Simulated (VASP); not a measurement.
Crystal: BaO2.

```
CELL_PARAMETERS angstrom
-1.90080 1.90080 3.38930
1.90080 -1.90080 3.38930
1.90080 1.90080 -3.38930
ATOMIC_POSITIONS crystal
Ba 0.00000 0.00000 0.00000
O 0.39070 0.39070 0.00000
O 0.60930 0.60930 0.00000
```

* Program: VASP 6.6.1
* Task: relaxation of cell and atoms
* Functional: PBE
* Dispersion: D3(BJ)
* Potentials or basis: VASP PAW PBE potentials, release 64 (Ba_sv, O)
* Cutoff: 600 eV
* k mesh: 10 × 10 × 10
* Occupations: gaussian, width 0.03 eV
* Spin: no spin polarisation

At the start: pressure 3.2 GPa; volume 16.33 Å³/atom.

Problem. How do energy, volume and symmetry change on relaxing?

Solution. Over 7 steps the energy falls by 6.0 meV/atom and the volume is 16.94 Å³/atom (+3.7 %); space group I4/mmm (No. 139, to 0.05 Å).

The path:
```tsv
step	energy change (eV)	largest force (eV/Å)	pressure (GPa)	volume (Å³)
1	0.0000	0.2766	3.18	48.98
2	0.0008	0.8455	-1.67	51.32
3	-0.0134	0.3135	0.66	50.10
4	-0.0174	0.0596	-0.22	51.01
5	-0.0177	0.0205	-0.05	50.82
6	-0.0179	0.0097	-0.02	50.82
7	-0.0180	0.0042	0.02	50.81
```

Final structure:
```
CELL_PARAMETERS angstrom
-1.91838 1.91838 3.45146
1.91838 -1.91838 3.45146
1.91838 1.91838 -3.45146
ATOMIC_POSITIONS crystal
Ba 0.00000 0.00000 0.00000
O 0.39139 0.39139 0.00000
O 0.60861 0.60861 0.00000
```

Timing: the PBE+D3(BJ) cell relaxation behind this (3 atoms in its input) took 7.6 min of wall time on one MPI rank of Intel Xeon Platinum 8488C (Sapphire Rapids). Command: `mpirun -np 1 vasp_std > vasp.out`. The host was shared, so the time is rough.
